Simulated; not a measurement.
The system is BeS.

```
S Be
1.0
     0.01479    2.40023    2.42456
     2.42263    0.01544    2.42391
     2.45694    2.43389   -0.01887
S Be
1 1
Direct
  0.75000 0.75000 0.75000
  0.00000 0.00000 0.00000
```

The cell isn't the ideal one: cell strained at random at fixed volume.

* Program: an electronic-structure code
* Task: relaxation of cell and atoms
* Functional: PBE
* Dispersion: D4
* Potentials or basis: all-electron LAPW, scalar-relativistic
* Basis error allowed: 0.001 eV/atom
* k mesh: 9 × 9 × 9
* Occupations: gaussian, width 0.05 eV
* Spin: no spin polarisation

At the start: volume 14.26 Å³/atom.

**Question.** How do energy, volume and symmetry change on relaxing?

**Answer.** Over 5 steps the energy falls by 3.5 meV/atom and the volume is 14.06 Å³/atom (-1.4 %); space group F-43m (No. 216, to 0.05 Å).

The path:
```tsv
step	energy change (eV)	largest force (eV/Å)	volume (Å³)
1	0.0000	0.0968	28.52
2	-0.0056	0.1258	28.29
3	-0.0067	0.0504	28.12
4	-0.0069	0.0002	28.12
5	-0.0069	0.0002	28.12
```

Final structure:
```xyz
2
Lattice="0.0000 2.4136 2.4136 2.4136 0.0000 2.4136 2.4137 2.4136 0.0000" Properties=species:S:1:pos:R:3 pbc="T T T"
S     3.6205    3.6205    3.6204
Be    0.0000    0.0000    0.0000
```

The PBE+D4 cell relaxation behind this (2 atoms in its input) took 2 min (wall time) on one thread of Intel Xeon at 2.7 GHz, with a peak memory of 0.53 GiB. Command: `dft run input.yaml --threads 1 --pin off --max-ram 3072MiB --backend cpu --events-out ev --progress --plain --runs-dir out`. The host was shared with other jobs. The program was a development build.
